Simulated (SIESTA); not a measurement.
## NbB2 under changes of volume

One of the cells (8.907 Å³/atom); the others are scaled copies at fixed shape and fractional positions:

```
Nb B
1.0
     3.06529    0.00000    0.00000
    -1.53264    2.65462    0.00000
     0.00000    0.00000    3.28381
Nb B
1 2
Cartesian
  0.0000 0.0000 0.0000
  1.5326 0.8849 1.6419
  0.0000 1.7697 1.6419
```

- Program: SIESTA 5.4.2
- Functional: BLYP
- Potentials or basis: PseudoDojo 0.4 standard (PBE files)
- Basis: DZP (energy shift 0.002 Ry)
- Grid cutoff: 800 Ry
- Energy shift: 0.002 Ry
- k mesh: 10 × 10 × 8
- Occupations: fermi-dirac, width 0.05 eV
- Spin: no spin polarisation

```tsv
volume (Å³/atom)	energy over the lowest point (meV/atom)	pressure (GPa)
8.543	122.01	43.0
8.725	?	?
8.907	44.08	26.5
9.089	18.12	19.4
9.271	0.00	12.7
```

Problem. What does the run at 8.725 Å³/atom give?

Solution. Energy over the lowest point 78.36 meV/atom; pressure 34.2 GPa.

Worked out: A Birch-Murnaghan fit of order 2 (a polynomial in V^(-2/3)) to the other rows has no minimum within the range. It gives 78.37 meV/atom at 8.725 Å³/atom, against the run's 78.36, and -dE/dV = 34.2 GPa, against 34.2.

Energies are extrapolated to zero smearing.

Caveats: semicore shells carry a single zeta, which can move pressures by several GPa and volumes by a few percent; the potentials were made for another functional, which shifts forces and pressure; the basis of atomic orbitals isn't converged, which shifts pressures, moduli and gaps.

Timing: 5 timed runs behind this (BLYP single point; inputs of 3 atoms) needed 3.9 to 4.9 min of wall time each (median 4.6 min), on one thread of Arm Neoverse V1. Launch command of the longest: `siesta < NbB2.fdf > NbB2.out 2>&1`. The hosts were shared, so the times are rough.
